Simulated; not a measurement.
# ZrIr: a relaxation

Aim: a sound relaxation of ZrIr. The structure is shown as the input types it.

Computed with an electronic-structure code (DFT, PBE, PAW with the program's default frozen-core files, scalar-relativistic, unless a step's input says otherwise).

### 1 The system as given

The structure is cubic, space group Pm-3m (No. 221). The conventional cell has a = 3.318 Å, b = 3.318 Å, c = 3.318 Å, α = 90.00°, β = 90.00°, γ = 90.00°. Zr (site symmetry m-3m) has 8 Ir at 2.87 Å as nearest neighbours. Around Ir (site symmetry m-3m) lie 8 Zr at 2.87 Å.

As a file:

```xyz
2
Lattice="3.3180 0.0000 0.0000 0.0000 3.3180 0.0000 0.0000 0.0000 3.3180" Properties=species:S:1:pos:R:3 pbc="T T T"
Zr    1.6590    1.6590    1.6590
Ir    0.0000    0.0000    0.0000
```

### 2 The run

input.yaml reads:

```yaml
crystal:
  lattice:
    - [3.318, 0.0, 0.0]
    - [0.0, 3.318, 0.0]
    - [0.0, 0.0, 3.318]
  atoms:
    - { symbol: Zr, position: [0.5, 0.5, 0.5] }
    - { symbol: Ir, position: [0.0, 0.0, 0.0] }
kpoints:
  mp_grid: { grid: [1, 1, 1] }
scf:
  occupations: { method: fermi_dirac, width: 0.05 }
  max_iter: 75
hamiltonian:
  xc: pbe
  pseudopotentials: { kind: paw }
output:
  forces: true
  stress: true
relax:
  f_tol: 0.005
  max_steps: 50
  cell: {}
```

The run is started by

```sh
dft run input.yaml --threads 1 --pin off --max-ram 2048MiB --backend cpu --events-out ev --progress --plain --runs-dir out
```

What happens when this is run?

The program finished normally. Convergence says nothing about whether the input makes sense.

The suspect setting: kpoints.mp_grid.grid is [1, 1, 1]. Band dispersion is ignored when only one k-point is used.

The test: set kpoints.mp_grid.grid to [12, 12, 12].

Of two timed runs behind this (inputs of 2 atoms), the shorter needed 0.64 s of wall time and the longer 4 s, on one thread of AMD EPYC 9R45 (Zen 5). The hosts were shared with other jobs. The program was a development build.
